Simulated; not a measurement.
Crystal: InP.

```
In P
1.0
     4.16811    0.00000    0.00000
    -2.08406    3.60969    0.00000
     0.00000    0.00000    6.83999
In P
2 2
Direct
  0.33333 0.66667 0.00020
  0.66667 0.33333 0.50020
  0.33333 0.66667 0.37480
  0.66667 0.33333 0.87480
```

Measurements of this composition are mostly on another form, of space group No. 216.

Base run:

```yaml
Program: an electronic-structure code
Functional: LDA
Potentials_or_basis: built-in PAW
Cutoff: "420 eV (not typed: the program's choice for these potentials)"
k_mesh: 7 × 7 × 4
Occupations: fermi-dirac, width 0.05 eV
Spin: no spin polarisation
```

Its results: band gap on the k mesh 0.42 eV, direct; pressure -2.6 GPa.

The run is repeated on the same cell with these changes: functional from LDA to r2SCAN; cutoff from 420 eV (not typed: the program's choice for these potentials) to 500 eV (not typed: the program's choice for these potentials). What comes out?

Band gap on the k mesh 1.11 eV, direct; pressure 0.1 GPa.

r2SCAN gives the wider gap, since meta-GGAs in the generalised Kohn-Sham scheme recover part of the derivative discontinuity.

Caveats: spin-orbit coupling is left out, which moves the levels of the heavy elements; the PAW data sets come from PBE, with cores solved anew for the run's functional, which leaves a small shift of forces and pressure.

Wall times with 4 atoms in the input: LDA band structure, 24 s; r2SCAN band structure, 41 s. They ran on one thread of Intel Xeon at 2.3 GHz. Launch command: `dft run input.yaml --threads 1 --pin off --max-ram 3584MiB --backend cpu --events-out ev --progress --plain --runs-dir out`. This isn't a like-for-like benchmark. The hosts were shared, so the times are rough. The program was a development build.
